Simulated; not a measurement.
A run on Cs3As with a Cs vacancy

```yaml
crystal:
  lattice:
    - [10.783, 0.0, 0.0]
    - [-5.3915, 9.338351929, 0.0]
    - [0.0, 0.0, 11.147]
  atoms:
    - { symbol: Cs, position: [0.6331, 0.0, 0.51043] }
    - { symbol: Cs, position: [0.6331, 0.6331, 0.01043] }
    - { symbol: Cs, position: [0.0, 0.6331, 0.51043] }
    - { symbol: Cs, position: [0.3669, 0.0, 0.01043] }
    - { symbol: Cs, position: [0.3669, 0.3669, 0.51043] }
    - { symbol: Cs, position: [0.0, 0.3669, 0.01043] }
    - { symbol: Cs, position: [0.7043, 0.0, 0.17887] }
    - { symbol: Cs, position: [0.7043, 0.7043, 0.67887] }
    - { symbol: Cs, position: [0.0, 0.7043, 0.17887] }
    - { symbol: Cs, position: [0.2957, 0.0, 0.67887] }
    - { symbol: Cs, position: [0.2957, 0.2957, 0.17887] }
    - { symbol: Cs, position: [0.0, 0.2957, 0.67887] }
    - { symbol: Cs, position: [0.0, 0.0, 0.9216] }
    - { symbol: Cs, position: [0.6666666667, 0.3333333333, 0.2958] }
    - { symbol: Cs, position: [0.3333333333, 0.6666666667, 0.7958] }
    - { symbol: Cs, position: [0.3333333333, 0.6666666667, 0.2958] }
    - { symbol: Cs, position: [0.6666666667, 0.3333333333, 0.7958] }
    - { symbol: As, position: [0.0, 0.3284, 0.3443] }
    - { symbol: As, position: [0.6716, 0.0, 0.8443] }
    - { symbol: As, position: [0.6716, 0.6716, 0.3443] }
    - { symbol: As, position: [0.0, 0.6716, 0.8443] }
    - { symbol: As, position: [0.3284, 0.0, 0.3443] }
    - { symbol: As, position: [0.3284, 0.3284, 0.8443] }
total_charge: -1
kpoints:
  mp_grid: { grid: [2, 2, 2] }
scf:
  occupations: { method: fermi_dirac, width: 0.01 }
  max_iter: 100
hamiltonian:
  xc: pbe
  pseudopotentials: { kind: paw }
output:
  forces: true
  stress: true
  populations: true
  efg:
    quadrupole_moments_barn: { Cs: -0.00343, As: 0.311 }
    contact_densities: true
accuracy: "yes please"
```

```sh
dft run input.yaml --threads 1 --pin off --max-ram 3072MiB --backend cpu --events-out ev --progress --plain --runs-dir out
```

Question: Does this calculation finish, and if not, why?

Answer: The program refused the input. The input holds a value of the wrong type. The program says:

```
Error: YAML parse error: error: line 46 column 1: unknown variant `yes please`, expected one of low, medium, high
  --> <input>:46:1
   |
44 |     quadrupole_moments_barn: { Cs: -0.00343, As: 0.311 }
45 |     contact_densities: true
46 | accuracy: "yes please"
   | ^ unknown variant `yes please`, expected one of low, medium, high
```

Against a sound input the change was `accuracy`: not typed → yes please; `scf.max_iter`: not typed → 100.

With the sound settings the run converges and gives V_zz (10²¹ V/m²) Cs1 -6.69 (η 0.87), Cs2 -7.20 (η 0.34), Cs7 -8.77 (η 0.81), Cs8 -6.79 (η 0.95), Cs13 12.70 (η 0.00), Cs14 14.69 (η 0.00), among others; a site carries the number of its first atom in the input. The run isn't spin-polarised, and a state with spin may lie lower. The defect repeats with the cell of 23 atoms, so it feels its images: sites between two images don't show the values beside a lone defect, and zeros or small values of η there can come from the images' arrangement. As and Cs carry a gradient in the pure host already, so the values there aren't the defect's effect alone. A uniform background compensates the cell's charge. The defect cell has no gap above 0.1 eV on its mesh, so the values can hang on the smearing and the k-mesh. Without spin–orbit coupling (the program notes it for Cs) the gradients can shift by some per cent, and by up to a factor of two, as the program warns. The neighbours have not yet relaxed around the defect (largest force 0.31 eV/Å), so a real crystal will differ.
